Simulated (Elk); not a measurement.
# Ag: Fourier components of the all-electron density

```xyz
2
Lattice="2.9223 0.0000 0.0000 -1.4611 2.5308 0.0000 0.0000 0.0000 4.7017" Properties=species:S:1:pos:R:3 pbc="T T T"
Ag    0.0000    1.6872    1.1754
Ag    1.4611    0.8436    3.5262
```

Atom numbers follow the list: Ag1, Ag2.

Structure from Materials Project entry mp-10597 (possibly hypothetical), not relaxed further.

These are results of DFT, PBE, all-electron APW+lo, Dirac cores, scalar-relativistic bands (Elk 11.2.3 with local patches), not measurements.

Settings: a Γ-centred 11×11×6 k mesh, Fermi–Dirac smearing of 0.0816 eV, R·Kmax = 8 on the mean sphere radius, lmax = 10, no spin polarisation; no run of a second program bears this one out, and levels, gaps and moments can depend on Elk's basis and start.

|F| is in electrons for the cell listed above (2 atoms), for atoms at rest (no thermal factor, no anomalous dispersion); h k l refer to that cell's reciprocal vectors, one member of each set of equal d and |F|.

| h k l | count | d (Å) | sin θ/λ (1/Å) | F modulus (e) |
| --- | --- | --- | --- | --- |
| 0 0 1 | 2 | 4.7017 | 0.106 | 0.00 |
| 1 0 0 | 6 | 2.5308 | 0.198 | 38.09 |
| 0 0 2 | 2 | 2.3508 | 0.213 | ? |
| 0 1 -1 | 12 | 2.2285 | 0.224 | 63.20 |
| 0 1 -2 | 12 | 1.7224 | 0.290 | ? |
| 0 0 3 | 2 | 1.5672 | 0.319 | 0.00 |
| 1 -2 0 | 6 | 1.4611 | 0.342 | 60.56 |
| 2 -1 -1 | 12 | 1.3953 | 0.358 | 0.00 |
| 0 1 3 | 12 | 1.3324 | 0.375 | 49.88 |
| 0 2 0 | 6 | 1.2654 | 0.395 | 27.95 |
| 1 -2 2 | 12 | 1.2410 | 0.403 | 55.29 |
| 2 -2 -1 | 12 | 1.2219 | 0.409 | ? |

Task: Fill in the row 0 0 2.

Result: |F| = 74.35 e.

Task: Fill in the row 0 1 -2.

Result: |F| = 32.85 e.

Task: Fill in the row 2 -2 -1.

Result: |F| = 47.45 e.

Task: What is F(000)?

Result: The number of electrons in the cell, 94.

The Elk run behind this (2 atoms in its input) took 60 s of wall time on one thread (processor not recorded). Launch command: `OMP_NUM_THREADS=1 elk`.
